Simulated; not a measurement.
Run this with the program's Python interface and show what comes out.

`knbo3.extxyz`
```text
5
Lattice="4.02918278 0.0 0.0 0.0 4.02918278 0.0 0.0 0.0 4.02918278" Properties=species:S:1:pos:R:3 pbc="T T T"
K     0.00000000    0.00000000    0.00000000
Nb    2.01459139    2.01459139    2.01459139
O     0.00000000    2.01459139    2.01459139
O     2.01459139    0.00000000    2.01459139
O     2.01459139    2.01459139    0.00000000
```

`defect.py`:
```python
"""A substitution in a supercell of KNbO3, against the perfect cell."""

import dft
import numpy as np

crystal = dft.Crystal.from_extxyz("knbo3.extxyz")
host = crystal.supercell(2, 2, 1)
defective = host.substitution("Mo", at=(0.5, 0.5, 0.5), replaces="Nb")

def settled(structure):
    return (
        structure.calculation()
        .kpoints(2, 2, 4)
        .scf(tolerance=1e-09)
        .basis(21 * dft.Ha)
        .functional("pbe")
        .occupations("gaussian", width=0.02)
        .band_table()
    )


perfect = settled(host).run(threads=1, pin="off").report
model = settled(defective).forces()
out = model.run(threads=1, pin="off")
rep = out.report

n_host, n_defect = len(perfect["lattice"]["sites"]), len(rep["lattice"]["sites"])
print(f"perfect cell: {n_host} atoms, F = {perfect['free_energy_ev']:.4f} eV")
print(f"defect cell:  {n_defect} atoms, F = {rep['free_energy_ev']:.4f} eV")
# chemical potentials are still to be added to this difference
print(f"difference {rep['free_energy_ev'] - perfect['free_energy_ev']:.4f} eV (no chemical potentials)")

for label, run in (("perfect", perfect), ("defect", rep)):
    levels, filled = np.array(run["eigenvalues_ev"][0]), np.array(run["occupations"][0])
    top = int(np.argmin(np.abs(levels - run["fermi_energy_ev"])))
    window = slice(max(top - 3, 0), top + 4)
    print(label, "levels near E_F at the first k-point:", ", ".join(f"{e - run['fermi_energy_ev']:.2f} ({f:.2f})" for e, f in zip(levels[window], filled[window])))

pull = np.linalg.norm(rep["forces_ev_ang"], axis=1)
for atom in np.argsort(-pull)[:5]:
    print(f"force on {out.lattice.sites[atom].symbol}{atom}: {pull[atom]:.3f} eV/A")
```

`python defect.py` gives:
```text
perfect cell: 20 atoms, F = -31190.0554 eV
defect cell:  20 atoms, F = -31591.3053 eV
difference -401.2499 eV (no chemical potentials)
perfect levels near E_F at the first k-point: -1.41 (2.00), -1.41 (2.00), -0.79 (2.00), 0.75 (0.00), 0.75 (0.00), 0.75 (0.00), 0.86 (0.00)
defect levels near E_F at the first k-point: -1.40 (2.00), -0.69 (2.00), -0.69 (2.00), -0.25 (2.00), 0.44 (0.00), 0.44 (0.00), 2.05 (0.00)
force on O8: 1.201 eV/A
force on O2: 1.201 eV/A
force on O12: 1.201 eV/A
force on O3: 1.201 eV/A
force on O13: 0.079 eV/A
```

Total energies depend on the potentials; only differences at equal settings carry meaning. A total without «per atom» is that of the cell as typed. The cell holds an odd number of electrons and is run without spin, so a magnetic state may lie lower. Extra carriers fill band states at a few k-points, so forces and energy hang on the mesh. The computed bands are complete only to about 2.6 eV above the Fermi level. The atoms stand at ideal sites; relaxing them can change energy and levels by an eV or more. The difference holds no chemical potentials. This is a high-temperature or high-pressure form, not the ambient phase. Each cell's levels count from its own Fermi level and aren't aligned; one k-point can hide that the defect cell is metallic. The structure comes from a database of computed cells and needn't be a stable or known phase. Levels are Kohn-Sham eigenvalues on this mesh, without spin-orbit coupling. The supercell is small, so the defect meets its images and the energies aren't those of an isolated defect; a partly filled defect level may also lower its energy by spin or distortion. For a charged cell the difference holds no correction, alignment or term for the electrons' reservoir. Timing: 50 s on 1 thread of Arm Neoverse V2, with other jobs on the host, peak memory 0.87 GiB.
